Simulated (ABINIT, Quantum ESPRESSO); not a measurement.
Given: the input of a run of Quantum ESPRESSO 7.5 on NbRu. Atoms were shifted at random by some hundredths of an Å from the given cell, which wasn't relaxed again for these runs. 

Contents of pw.in:

```
&CONTROL
  calculation = 'scf'
  prefix = 'pwscf'
  outdir = './tmp'
  pseudo_dir = './pseudo'
  tprnfor = .true.
  tstress = .true.
  disk_io = 'nowf'
/
&SYSTEM
  ibrav = 0
  nat = 2
  ntyp = 2
  ecutwfc = 45
  ecutrho = 360
  nbnd = 22
  occupations = 'smearing'
  smearing = 'fd'
  degauss = 0.00367493
/
&ELECTRONS
  conv_thr = 4d-10
  electron_maxstep = 120
  mixing_beta = 0.5
/
ATOMIC_SPECIES
Ru   101.0700 ru_pbesol_v1.2.uspp.F.UPF
Nb    92.9064 nb_pbesol_v1.uspp.F.UPF
CELL_PARAMETERS angstrom
   3.1840000000    0.0000000000    0.0000000000
   0.0000000000    3.1840000000    0.0000000000
   0.0000000000    0.0000000000    3.1840000000
ATOMIC_POSITIONS crystal
Ru     0.5035880000    0.5082400000    0.5094450000
Nb     0.0084900000   -0.0000960000    0.0009510000
K_POINTS automatic
8 8 8 0 0 0
```

Potentials or basis: GBRV 1.5 PBEsol.

Run with:

```console
$ OMP_NUM_THREADS=1 mpirun -n 2 pw.x -nk 2 -in pw.in > pw.out
```

Translate it to ABINIT 10.8.3 (patched build). Potentials or basis there: PseudoDojo NC SR PBEsol v0.4.1 standard, cutoff 1143 eV.

As run (cutoffs and basis follow the program's own potentials, and thresholds, step limits or extra output files can differ):

Contents of run.abi:

```
# Pseudopotentials
pp_dirpath "./"
pseudos "Ru.upf, Nb.upf"

# Structure
acell 3*1.0 Angstrom
rprim
     3.1840000000     0.0000000000     0.0000000000
     0.0000000000     3.1840000000     0.0000000000
     0.0000000000     0.0000000000     3.1840000000
ntypat 2
znucl 44 41
natom 2
typat 1 2
xred
     0.5035880000     0.5082400000     0.5094450000
     0.0084900000    -0.0000960000     0.0009510000
chkprim 0
chksymtnons 0
tolsym 1.0e-6

# Plane-wave basis
ecut 42.0

# k points
kptopt 1
ngkpt 8 8 8
nshiftk 1
shiftk 0.0 0.0 0.0

# Exchange and correlation
ixc -116133

# Bands and occupations
nband 19
occopt 3
tsmear 0.00183747

# SCF cycle
nstep 100
tolvrs 1.0e-10

# Output
iomode 3
prtwf 0
prtden 0
prteig 0
prtebands 0
enunit 1
```

Potentials or basis: PseudoDojo NC SR PBEsol v0.4.1 standard.

Run with:

```bash
$ abinit run.abi > log 2>&1
```

Both were run:

|  | Quantum ESPRESSO | ABINIT |
| --- | --- | --- |
| Pressure | -10.0 GPa | -9.3 GPa |
| Largest force | 0.067 eV/Å | 0.071 eV/Å |
| Energy over the undisturbed cell | 0.6 meV/atom | 0.7 meV/atom |

The cell lies far from this level's equilibrium.

Pressure is positive in compression.

Wall-clock with 2 atoms in the input: PBEsol single point in Quantum ESPRESSO, 32 s on 2 MPI ranks, ran on Arm Neoverse V2. Time covers all that its run computed. The hosts were shared with other jobs, which can slow a run.
